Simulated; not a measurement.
Yb₂CdSb₂, relaxation

Launch command:

```bash
dft run input.yaml --threads 2 --pin off --max-ram 3584MiB --backend cpu --events-out ev --progress --plain --runs-dir out
```

Input:

```yaml
crystal:
  lattice:
    - [4.632051, 0.0, 0.0]
    - [2.316026, -8.734743, 0.0]
    - [0.0, 0.0, -7.199217]
  atoms:
    - { symbol: Yb, position: [0.30247, 0.39506, 0.47018] }
    - { symbol: Yb, position: [0.69753, 0.60494, 0.97018] }
    - { symbol: Yb, position: [0.47879, 0.04242, 0.77876] }
    - { symbol: Yb, position: [0.52121, 0.95758, 0.27876] }
    - { symbol: Cd, position: [0.09896, 0.80208, 0.60448] }
    - { symbol: Cd, position: [0.90104, 0.19792, 0.10448] }
    - { symbol: Sb, position: [0.06721, 0.86558, 0.0] }
    - { symbol: Sb, position: [0.93279, 0.13442, 0.5] }
    - { symbol: Sb, position: [0.32152, 0.35696, 0.98907] }
    - { symbol: Sb, position: [0.67848, 0.64304, 0.48907] }
kpoints:
  mp_grid: { grid: [4, 4, 3], shift: [0, 0, 0] }
magnetization:
  spin_polarized: false
scf:
  occupations: { method: fermi_dirac }
  lower_state_search: "off"
hamiltonian:
  pseudopotentials: { kind: paw }
  xc: pbe
basis:
  ecutwfc: 420
  fft_grid_basis: typed
relax:
  max_steps: 80
output:
  forces: true
  stress: true
  eigenvalues: true
  populations: true
  elf: true
  write_potential: true
  volumetric_format: npy
  dos:
    e_range: [-12, 8]
    de: 0.05
    projected: { site_lists: { Cd: [Cd], Sb: [Sb], Yb: [Yb] } }
  bader: false
checkpoint:
  read: saved_state
```

Origin of the cell: a database entry, scaled a little.

The smearing width isn't typed, so it takes its default of 0.1 eV.

The saved state is a converged single point of the same cell.

Output (shortened):

```
Warning: output.stress: scf.convergence.dr2_threshold = 1e-7 eV (the SCF's general default) is looser than the 1e-9 eV advised for a printed stress (1e-10 eV for each atom of the cell: 10). W […]
Yb: projections on atomic orbitals take those of the free atom [Kr 4d10] 4f14 5s2 5p6 5d0 6s2, of charge +0.00 (hamiltonian.pseudopotentials.projection_atoms); the dataset's partial waves lea […]
Pseudopotentials: kind: paw
Pseudopotential: Yb, paw, valence charge 24, recommended cutoff 420 eV (normal), Yb.paw
Pseudopotential: Cd, paw, valence charge 20, recommended cutoff 420 eV (normal), Cd.paw
Pseudopotential: Sb, paw, valence charge 15, recommended cutoff 420 eV (normal), Sb.paw
Functional definition: PBE
  exchange = pbe_x(kappa = kappa, mu = beta*pi^2/3)
  correlation = pbe_c(beta = beta)
Crystal: 10 atoms, lattice volume = 291.279 Å³
Basis set: ecut = 420 eV, 5679 PW (Γ), exchange–correlation on 64×128×100 points (8 copies of the dense FFT grid, shifted against one another)
[… 11 lines left out …]
Initial density: read from a saved state, or passed on in memory by an earlier SCF of this step, an earlier step, the calling program or the single point that the run made first
Functional: x = pbe(κ = 0.804, μ = 0.219515), c = pbe(β = 0.066725)
SCF iter   1: F=—  HF=-97634.279277 eV  Δρ=2.13e-3  dr2=1.83e-2
SCF iter   2: F=—  HF=-97634.280326 eV  Δρ=1.86e-3  dr2=1.08e-2
SCF iter   3: F=—  HF=-97634.279258 eV  Δρ=6.06e-4  dr2=1.03e-3
SCF iter   4: F=—  HF=-97634.279149 eV  Δρ=2.06e-4  dr2=1.28e-4
SCF iter   5: F=—  HF=-97634.279104 eV  Δρ=1.11e-4  dr2=3.41e-5
SCF iter   6: F=—  HF=-97634.279161 eV  Δρ=1.34e-4  dr2=5.34e-5
SCF iter   7: F=—  HF=-97634.279158 eV  Δρ=5.02e-5  dr2=7.04e-6
SCF iter   8: F=—  HF=-97634.279157 eV  Δρ=1.56e-5  dr2=9.06e-7
SCF iter   9: F=-97634.279157 eV  HF=-97634.279157 eV  Δρ=4.27e-6  dr2=6.57e-8
relax step   1: F+E_penalty+E_count = -97634.279157 eV  Δ(F+E_penalty+E_count) = +0.000e0 eV  max|allowed force component| = 2.143e-1 eV/Å  Δτ_max = 0.0000 Å  (9 SCF iters, accepted)
relax step   2: F+E_penalty+E_count = -97634.308681 eV  Δ(F+E_penalty+E_count) = -2.952e-2 eV  max|allowed force component| = 1.762e-1 eV/Å  Δτ_max = 0.1090 Å  (10 SCF iters, dr2 threshold 2.87e-6 eV, accepted)
relax step   3: F+E_penalty+E_count = -97634.317350 eV  Δ(F+E_penalty+E_count) = -8.669e-3 eV  max|allowed force component| = 1.911e-2 eV/Å  Δτ_max = 0.0288 Å  (9 SCF iters, dr2 threshold 1.94e-6 eV, accepted)
relax step   4: F+E_penalty+E_count = -97634.317870 eV  Δ(F+E_penalty+E_count) = -5.203e-4 eV  max|allowed force component| = 1.080e-2 eV/Å  Δτ_max = 0.0091 Å  (8 SCF iters, accepted)
relax step   5: F+E_penalty+E_count = -97634.318133 eV  Δ(F+E_penalty+E_count) = -2.627e-4 eV  max|allowed force component| = 7.757e-3 eV/Å  Δτ_max = 0.0075 Å  (7 SCF iters, accepted)
relax step   6: F+E_penalty+E_count = -97634.318502 eV  Δ(F+E_penalty+E_count) = -3.691e-4 eV  max|allowed force component| = 6.413e-3 eV/Å  Δτ_max = 0.0170 Å  (9 SCF iters, accepted)
SCF 6 converged in 9 iterations: F = -97634.318502 eV  dr2 = 9.10e-8
SCF converged after 9 iterations
Free energy (F): -97634.318502 eV
Harris-Foulkes:  -97634.318502 eV  (|F-HF|=1.10e-7)
Internal energy: -97634.060721 eV  (E = F + TS)
E sigma→0 (E₀):  -97634.189612 eV
Entropy (-TS):   -0.257781 eV (-25.778 meV/atom)
Fermi energy:    11.819623 eV
--- Per-component energies (eV) ---
  E_band       = -1382.112867
  E_kinetic    = 3258.935489
  E_local      = -38549.400372  (includes V_loc(G=0)·N_el)
  E_nonlocal   = 3723.496217
  E_hartree    = 17216.400015
  E_xc         = -1563.759590
  E_vxc        = -1646.557273  (∫ρ·V_xc dr)
  E_paw        = -55890.012235  (= ΣΔE_a)
  E_vpaw       = -2601.355403  (= ΣTr[D̂ρ^β])
  E_aug_tail   = 0.000031  (compensation charges beyond the density's cutoff)
  E_ewald      = -25829.720276
  E_smearing   = -0.257781  (= −TS)
  Σ components = -97634.318502   (vs F -97634.318502, Δ=0.00e0)
--- Forces (eV/Å), atoms counted from 1 ---
  atom   1  Yb    -0.000000     0.002818    -0.003152
  atom   2  Yb     0.000000    -0.002818    -0.003152
  atom   3  Yb    -0.000000     0.000042     0.000471
  atom   4  Yb     0.000000    -0.000042     0.000471
  atom   5  Cd     0.000000    -0.006413     0.000183
  atom   6  Cd    -0.000000     0.006413     0.000183
  atom   7  Sb     0.000000    -0.005013     0.000285
  atom   8  Sb    -0.000000     0.005013     0.000285
  atom   9  Sb     0.000000    -0.000729     0.002222
  atom  10  Sb    -0.000000     0.000729     0.002222
  max |Σ_I F_I| component: 1.88e-5 eV/Å
--- Stress (GPa, compression-positive) ---
        0.717496       0.000000      -0.000000
        0.000000      -0.433342      -0.000000
       -0.000000      -0.000000      -0.945833
  P = ⅓ Tr σ = -0.2206 GPa (-2.206 kbar)
--- Relaxed structure (6 steps of the walk, 6 accepted, 0 SCFs on fresh bases) ---
  F+E_penalty+E_count = -97634.318502 eV   max|allowed force component| = 6.413e-3 eV/Å
  atoms:
    - { symbol: Yb, position: [0.305801, 0.388397, 0.468762] }
    - { symbol: Yb, position: [0.694199, 0.611603, 0.968762] }
    - { symbol: Yb, position: [0.478822, 0.042356, 0.783019] }
    - { symbol: Yb, position: [0.521178, 0.957644, 0.283019] }
    - { symbol: Cd, position: [0.102356, 0.795288, 0.607010] }
    - { symbol: Cd, position: [0.897644, 0.204712, 0.107010] }
    - { symbol: Sb, position: [0.067593, 0.864814, 0.006428] }
    - { symbol: Sb, position: [0.932407, 0.135186, 0.506428] }
    - { symbol: Sb, position: [0.318082, 0.363837, 0.977271] }
    - { symbol: Sb, position: [0.681918, 0.636163, 0.477271] }
--- Löwdin populations: 10 sites ---
  site symbol       q [e]
     0     Yb     24.0324
     1     Yb     24.0324
     2     Yb     24.3556
     3     Yb     24.3556
     4     Cd     18.7194
     5     Cd     18.7194
     6     Sb     15.1905
     7     Sb     15.1905
     8     Sb     15.4105
     9     Sb     15.4105
  spilling = 0.002977 (of n_electrons = 196.000000)
```

Before:

Space group Cmc2_1 (No. 36); the run's cell has a = 4.632 Å, b = 9.037 Å, c = 7.199 Å, α = 90.00°, β = 90.00°, γ = 75.15°. Shortest distances: Cd–Sb 2.83 Å, Sb–Yb 3.14 Å, Cd–Yb 3.37 Å.

The relaxed structure.

Space group Cmc2_1 (No. 36); the run's cell has a = 4.632 Å, b = 9.037 Å, c = 7.199 Å, α = 90.00°, β = 90.00°, γ = 75.15°. Shortest distances: Cd–Sb 2.86 Å, Sb–Yb 3.14 Å, Cd–Yb 3.41 Å.

- Free energy lowered by: 3.9 meV/atom
- Final pressure: -0.22 GPa
- Relaxation steps listed: 6

Caveats: f shells without a U or exact exchange are poorly placed; no spin polarisation, so a magnetic state may lie lower; no spin-orbit coupling, though heavy elements are present; the SCF threshold is looser than advised for a stress; the k mesh is coarse if the cell is a metal; the relaxation held the start's symmetry, so the end may be a saddle point.

Time: 240 s of wall time on 2 CPU thread(s) of a shared host, from a saved density.
